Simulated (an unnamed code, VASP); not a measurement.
# AlPt3 in VASP and in the unnamed code

```
Pt Al
1.0
     3.81052    0.00000    0.00000
     0.00000    3.81052    0.00000
     0.00000    0.00000    3.81052
Pt Al
3 1
Cartesian
  1.9053 0.0000 1.9053
  1.9053 1.9053 0.0000
  0.0000 1.9053 1.9053
  0.0000 0.0000 0.0000
```

Change from the starting cell: volume scaled by 0.94.

Alike in both runs: task single point; functional PBE; k mesh 7 × 7 × 7; occupations fermi-dirac, width 0.05 eV; no spin polarisation.

|  | VASP | unnamed code |
| --- | --- | --- |
| version | VASP 6.6.1 | unnamed code |
| potentials or method | VASP PAW PBE potentials, release 64 (Pt, Al) | unnamed-code PAW |
| plane-wave cutoff (eV) | 520 | 420 |
| valence electrons in the cell | 33 | 57 |

VASP gave:

```
gap on the k mesh at the Fermi level (eV) : none
pressure (GPa)                            : 23.1
```

Q: Which values does the unnamed code return?

A: gap on the k mesh at the Fermi level (eV): none; pressure (GPa): 23.6.

A gap of «none» marks a metal or a gap that the smearing closes. The two sets of potentials don't hold the same shells in valence.

Spin-orbit coupling is left out, which matters for the levels of Pt.

Run times:

|  | VASP | unnamed code |
| --- | --- | --- |
| wall time | not given | 1.2 s |
| run on | 1 core | 2 threads |
| processor | Intel Xeon Platinum 8488C (Sapphire Rapids) | Arm Neoverse V2 |
| launch command | `mpirun -np 1 vasp_std > vasp.out` | `dft run input.yaml --threads 2 --pin off --max-ram 5120MiB --backend cpu --events-out ev --progress --plain --runs-dir out` |

Each time is that of a single run on a host shared with other jobs, which can slow it. A time includes anything else that the run computed. The unnamed code was a development build.
